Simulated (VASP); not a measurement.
A run of VASP 6.6.1:

File INCAR:

```
PREC = Accurate
ENCUT = 520
EDIFF = 1E-6
ISMEAR = 0
SIGMA = 0.1
LREAL = F
LASPH = T
NELM = 100
ALGO = Normal
ISIF = 2
LWAVE = F
LCHARG = T
GGA = PE
LELF = T
LVHAR = T
NBANDS = 28
```

KPOINTS

```
Automatic mesh
0
Gamma
  4 4 4
```

POSCAR

```
TlCl
1.0
    2.1356880000     -6.1110170000      0.0000000000
    2.1356880000      6.1110170000      0.0000000000
    0.0000000000      0.0000000000      4.7170690000
Tl Cl
2 2
Direct
    0.3868550000      0.6131450000      0.7500000000
    0.6131450000      0.3868550000      0.2500000000
    0.8565040000      0.1434960000      0.2500000000
    0.1434960000      0.8565040000      0.7500000000
```

Potentials or basis: VASP PAW PBE potentials, release 64 (Tl_d, Cl).

Launch:

```console
$ cat potpaw_PBE.64/Tl_d/POTCAR potpaw_PBE.64/Cl/POTCAR > POTCAR
$ mpirun -np 1 vasp_std > vasp.out
```

Hardware: 1 thread of Intel(R) Xeon(R) Platinum 8488C (Sapphire Rapids), on a shared host.

Question: Estimate the wall time of this run.

Answer: Run time: 82 s on 1 thread of Intel(R) Xeon(R) Platinum 8488C (Sapphire Rapids), on a shared host, peak memory 0.29 GiB. Counts: scf iterations 13, k points 21.
